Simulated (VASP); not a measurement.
# HfTe2 in VASP: a series of runs, part 2 of 2

VASP 6.6.1.

## 4. Single point, PBE+D3(BJ)

This run uses another cell than the first one.

The input, INCAR:

```
  PREC = Accurate
  ENCUT = 400
  EDIFF = 1E-6
  ISMEAR = 0
  SIGMA = 0.1
  LREAL = False
  LASPH = True
  NELM = 120
  ALGO = Normal
  ISIF = 2
  LWAVE = False
  LCHARG = False
  LDIPOL = True
  IDIPOL = 3
  DIPOL = 0.5 0.5 0.500
  GGA = PE
  IVDW = 12
  NBANDS = 18
  GGA_COMPAT = False
  NELMDL = -8
```

The input, KPOINTS:

```
Automatic mesh
0
Gamma
  12 12 1
```

The input, POSCAR:

```
HfTe2
1.0
    3.9030000000      0.0000000000      0.0000000000
   -1.9515000000      3.3800971510      0.0000000000
    0.0000000000      0.0000000000     33.1672842020
Te Hf
2 1
Direct
    0.6666666667      0.3333333333      0.4496039534
    0.3333333333      0.6666666667      0.5503960466
    0.0000000000      0.0000000000      0.5000000000
```

Potentials or basis: VASP PAW PBE potentials, release 64 (Te, Hf_pv).

Started as:

```sh
$ cat potpaw_PBE.64/Te/POTCAR potpaw_PBE.64/Hf_pv/POTCAR > POTCAR
$ mpirun -np 1 vasp_std > vasp.out
```

OUTCAR:

```text
PREC = Accurate
   ENCUT = 400
   EDIFF = 1E-6
   ISMEAR = 0
   LREAL = False
   LASPH = True
   NELM = 120
   ISIF = 2
   GGA = PE
   IVDW = 12
   NELMDL = -8
 IVDW          = 12

 ion  position               nearest neighbor table
   1  0.667  0.333  0.450-   3 2.81   3 2.81   3 2.81
   2  0.333  0.667  0.550-   3 2.81   3 2.81   3 2.81
   3  0.000  0.000  0.500-   1 2.81   2 2.81   1 2.81   2 2.81   1 2.81   2 2.81

  LATTYP: Found a hexagonal cell.
 ALAT       =     3.9030000000
 C/A-ratio  =     8.4978950044

  Lattice vectors:

 A1 = (   3.9030000000,   0.0000000000,   0.0000000000)
 A2 = (  -1.9515000000,   3.3800971510,   0.0000000000)
 A3 = (   0.0000000000,   0.0000000000,  33.1672842020)

Analysis of symmetry for initial positions (statically):
=====================================================================
 Subroutine PRICEL returns:
 Original cell was already a primitive cell.

 Routine SETGRP: Setting up the symmetry group for a
 hexagonal supercell.

 Subroutine GETGRP returns: Found 12 space group operations
 (whereof 12 operations were pure point group operations)
 out of a pool of 24 trial point group operations.

The static configuration has the point symmetry D_3d.

[... 168 lines left out ...]
 k-point     1 :       0.0000    0.0000    0.0000
  band No.  band energies     occupation
      1     -34.0391      2.00000
      2     -34.0190      2.00000
      3     -34.0190      2.00000
      4     -14.9623      2.00000
      5     -13.6817      2.00000
      6      -7.2723      2.00000
[... 376 lines left out ...]
      5     -13.2227      2.00000
      6      -7.1141      2.00000
[... 10 lines left out ...]
     17       2.5855      0.00000
     18       4.2364      0.00000

------------------------ aborting loop because EDIFF is reached ----------------------------------------

 vacuum level on the upper side and lower side of the slab       (xc-potential included)        -0.010        -0.010

 Edisp (eV)   -0.93813

 E8    (eV) :    -0.4792

  FORCE on cell =-STRESS in cart. coord.  units (eV):
  Direction    XX          YY          ZZ          XY          YZ          ZX
  --------------------------------------------------------------------------------------
  -------------------------------------------------------------------------------------
  Total       2.44547     2.44547     3.99962     0.00000     0.00000    -0.00000
  in kB       8.95439     8.95439    14.64507     0.00000     0.00000    -0.00000
  external pressure =       10.85 kB  Pullay stress =        0.00 kB

 VOLUME and BASIS-vectors are now :
 -----------------------------------------------------------------------------
  energy-cutoff  :      400.00
  volume of cell :      437.56
      direct lattice vectors                 reciprocal lattice vectors
     3.903000000  0.000000000  0.000000000     0.256213169  0.147924742  0.000000000
    -1.951500000  3.380097151  0.000000000     0.000000000  0.295849485  0.000000000
     0.000000000  0.000000000 33.167284202     0.000000000  0.000000000  0.030150192

 POSITION                                       TOTAL-FORCE (eV/Angst)
 -----------------------------------------------------------------------------------
      1.95150      1.12670     14.91214        -0.000000      0.000000     -1.202672
     -0.00000      2.25340     18.25514         0.000000      0.000000      1.202672
      0.00000      0.00000     16.58364        -0.000000      0.000000      0.000000
 -----------------------------------------------------------------------------------
    total drift:                               -0.000000      0.000000     -0.000000

  FREE ENERGIE OF THE ION-ELECTRON SYSTEM (eV)
  ---------------------------------------------------
  free  energy   TOTEN  =       -19.4235177560 eV

  energy  without entropy=      -19.4189743172  energy(sigma->0) =      -19.42124604

 vacuum level on the upper side and lower side of the slab         2.093         2.093
```

OSZICAR:

```text
N       E                     dE             d eps       ncg     rms          rms(c)
DAV:   1     0.855806241944E+02    0.85581E+02   -0.77295E+03   892   0.673E+02
DAV:   2    -0.108166724959E+02   -0.96397E+02   -0.93812E+02   904   0.136E+02
DAV:   3    -0.191049929495E+02   -0.82883E+01   -0.82454E+01  1034   0.395E+01
DAV:   4    -0.193149021811E+02   -0.20991E+00   -0.20969E+00  1066   0.706E+00
[... 16 lines left out ...]
DAV:  21    -0.184853728884E+02   -0.29615E-04   -0.52490E-07   776   0.175E-03    0.134E-03
DAV:  22    -0.184853839984E+02   -0.11110E-04   -0.19709E-07   724   0.101E-03    0.675E-04
DAV:  23    -0.184853892758E+02   -0.52774E-05   -0.10797E-07   702   0.723E-04    0.612E-04
DAV:  24    -0.184853907889E+02   -0.15131E-05   -0.26411E-08   724   0.382E-04    0.268E-04
DAV:  25    -0.184853915127E+02   -0.72389E-06   -0.12854E-08   638   0.238E-04
   1 F= -.19423518E+02 E0= -.19421246E+02  d E =-.454344E-02
```

stdout:

```text
POSCAR found type information on POSCAR TeHf
 POSCAR found :  2 types and       3 ions
 scaLAPACK will be used
 LDA part: xc-table for (Slater+PW92), standard interpolation
 POSCAR, INCAR and KPOINTS ok, starting setup
 FFT: planning ... GRIDC
 FFT: planning ... GRID_SOFT
 FFT: planning ... GRID
 WAVECAR not read
 entering main loop
```

It took 3.2 min on 1 thread of Intel Xeon (Emerald Rapids), shared host; peak memory 0.49 GiB.

Results:

```yaml
Free_energy: -19.4235 eV
Largest_force: 1.203 eV/Å
Band_gap_on_the_k_mesh: zero (bands 11 and 12 overlap by 0.36 eV)
Dispersion_energy_per_atom: -0.313 eV
```

Forces on the atoms (eV/Å):
```
Te   0.000  0.000 -1.203
Te   0.000  0.000  1.203
Hf   0.000  0.000  0.000
```

Caveat: spin-orbit coupling is left out, which moves the levels of the heavy elements.

## 5. Summary

```tsv
cell	gap on the mesh (eV)	largest force (eV/Å)	work function (eV)
a = 4.111, b = 4.111, c = 33.167 Å, angles 90.0, 90.0, 120.0°, 3 atoms, atomic positions A	none	1.23	4.80
a = 3.903, b = 3.903, c = 33.167 Å, angles 90.0, 90.0, 120.0°, 3 atoms, atomic positions B	none	1.89	4.69
a = 3.903, b = 3.903, c = 33.167 Å, angles 90.0, 90.0, 120.0°, 3 atoms, atomic positions C	none	1.20	-
```

Alike in all rows: task single point; level PBE+D3(BJ); potentials or basis VASP PAW PBE potentials, release 64 (Te, Hf_pv); no spin polarisation; k mesh 12 × 12 × 1; cutoff (eV) 400; smearing gaussian 0.1 eV.

Caveats: spin-orbit coupling is left out, which moves the levels of the heavy elements.

Total energies depend on the potentials used, so only differences within one code and one set of settings carry meaning.
